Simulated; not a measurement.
Nb2O5:

```
Nb O
1.0
     3.09110   -2.62631    0.00000
     3.09110    2.62631    0.00000
    -2.80016    0.00000    5.13074
Nb O
2 5
Direct
  0.15030 0.22909 0.29506
  0.77091 0.84970 0.70494
  0.36268 0.79107 0.35373
  0.76211 0.88408 0.03605
  0.11592 0.23789 0.96395
  0.20893 0.63732 0.64627
  0.71714 0.28286 0.50000
```

The cell comes from a database or a generator and needn't be the stable form of this composition.

Base run:

- Program: an electronic-structure code
- Functional: PBEsol
- Potentials or basis: built-in PAW
- Cutoff: 420 eV (not typed: the program's choice for these potentials)
- k mesh: 7 × 7 × 5
- Occupations: fermi-dirac, width 0.05 eV
- Spin: no spin polarisation

Its results: band gap on the k mesh 1.89 eV, indirect (least direct gap 2.39 eV); pressure -11.7 GPa; largest force 0.897 eV/Å.

The run is repeated on the same cell with these changes: functional from PBEsol to r2SCAN; cutoff from 420 eV (not typed: the program's choice for these potentials) to 500 eV (not typed: the program's choice for these potentials). What comes out?

Band gap on the k mesh 2.26 eV, indirect (least direct gap 2.74 eV); pressure -10.3 GPa; largest force 0.930 eV/Å.

r2SCAN gives the wider gap, since meta-GGAs in the generalised Kohn-Sham scheme recover part of the derivative discontinuity.

Caveats: the k mesh misses the band edges, so the gap on the mesh is wider than the one along the path; the PAW data sets come from PBE, with cores solved anew for the run's functional, which leaves a small shift of forces and pressure.

Wall time of the runs with 7 atoms in the input: PBEsol band structure, 10 s; r2SCAN band structure, 25 s. They ran on 4 threads of Arm Neoverse V2. Launch command: `dft run input.yaml --threads 4 --pin off --max-ram 11264MiB --backend cpu --events-out ev --progress --plain --runs-dir out`. The times give a sense of scale, and aren't a controlled comparison. The hosts were shared, and the program was a development build.
